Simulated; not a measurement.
Runs of the program on BaGaGeH. The structure is trigonal, space group P3m1 (No. 156). Conventional cell: a = 4.334 Å, b = 4.334 Å, c = 5.189 Å, α = 90.00°, β = 90.00°, γ = 120.00°. Ba (site symmetry 3m) has 3 H at 2.59 Å as nearest neighbours. Ge (site symmetry 3m) has 3 Ga at 2.56 Å as nearest neighbours. Around Ga (site symmetry 3m) lie 1 H at 1.71 Å. Around H (site symmetry 3m) lie 1 Ga at 1.71 Å.

```tsv
cell	target pressure (GPa)	gap on the mesh (eV)	pressure (GPa)
relaxed to 5 GPa	5	0.77	5.0
relaxed	0	0.40	0.0
relaxed to 20 GPa	20	(a)	20.0
relaxed to 10 GPa	10	0.72	10.0
relaxed to 2 GPa	2	(b)	2.0
relaxed to 30 GPa	30	0.37	30.0
```

Alike in all rows: task relaxation of cell and atoms; level PBE; potentials or basis built-in PAW; no spin polarisation; k mesh 7 × 7 × 5; cutoff (eV) 420; smearing fermi-dirac 0.05 eV.

Question: Fill in the values left out.

Answer: (a) 0.55; (b) 0.56.

Caveats: odd divisions of the mesh miss points on the zone boundary, where band edges often lie, so the gap on the mesh can be too wide; the plane-wave basis is chosen anew once the cell has moved, so the energies of steps on either side of that aren't comparable; spin-orbit coupling is left out, which moves the levels of the heavy elements.

A k mesh can miss the band edges, and the runs leave out spin-orbit coupling on Ba, Ga, Ge.

Timing: 6 timed runs behind this (PBE cell relaxation; inputs of 4 atoms) took 30 to 54 s of wall time each (median 36 s), on 2 threads of Arm Neoverse V2. Launch command: `dft run input.yaml --threads 2 --pin off --max-ram 5632MiB --backend cpu --events-out ev --progress --plain --runs-dir out`. The hosts were shared, and the program was a development build.
